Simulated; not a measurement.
## SrSiN2, a database entry at a rescaled volume

```xyz
16
Lattice="6.0776 0.0000 0.0000 0.0000 7.4390 0.0000 -2.2317 0.0000 5.1283" Properties=species:S:1:pos:R:3 pbc="T T T"
Sr    1.6672    4.2687    0.9000
Sr    3.2946    0.5491    1.6641
Sr    2.1787    3.1704    4.2283
Sr    0.5513    6.8899    3.4641
N    -0.0376    4.3721    2.9952
N     2.7676    0.6526    4.6972
N     3.8835    3.0669    2.1330
N     1.0783    6.7864    0.4311
Si    0.4853    1.0556    0.3497
Si    4.4764    4.7751    2.2144
Si    3.3606    6.3834    4.7785
Si   -0.6305    2.6639    2.9139
N     0.4474    1.6692    1.9805
N     4.5144    5.3888    0.5836
N     3.3985    5.7698    3.1477
N    -0.6685    2.0503    4.5447
```

The numbers come from plane-wave PAW DFT: PBE, no spin polarisation, 420 eV, 5×4×5 Γ-centred k points, fermi-dirac occupations (width 0.1 eV). Nothing was relaxed.

**Question.** Is it stable against the elements?

**Answer.** -1.15 eV an atom against the elements' usual phases (free molecules for gases, crystals otherwise, with no correction for O₂ or N₂), so it is bound against them; other compounds may still compete. Relaxing would lower it.

**Question.** What does the stress say?

**Answer.** The pressure is -3.8 GPa (compression positive), so with the atoms held at these fractions the cell would first shrink. The principal stresses -4.8, -4.0, -2.6 GPa differ, so its shape would change too.

**Question.** Which atom feels the largest force, and which way?

**Answer.** The largest is on N6 (and as large on other atoms): 0.21 eV/Å, components (0.12, -0.14, 0.10). It makes 55° with the line to a nearest neighbour, Si9 at 1.79 Å.

**Question.** What is the band gap?

**Answer.** The gap on the k mesh is 2.67 eV; the mesh may miss the band edges, so the true gap of this level can be smaller.

Origin: a database entry at a rescaled volume. Caveats: an odd or shifted mesh can miss the band edges, so this level's true gap may be smaller.

The run behind this (16 atoms in its input) needed 3.3 min on one thread (processor not recorded). The program was a development build.
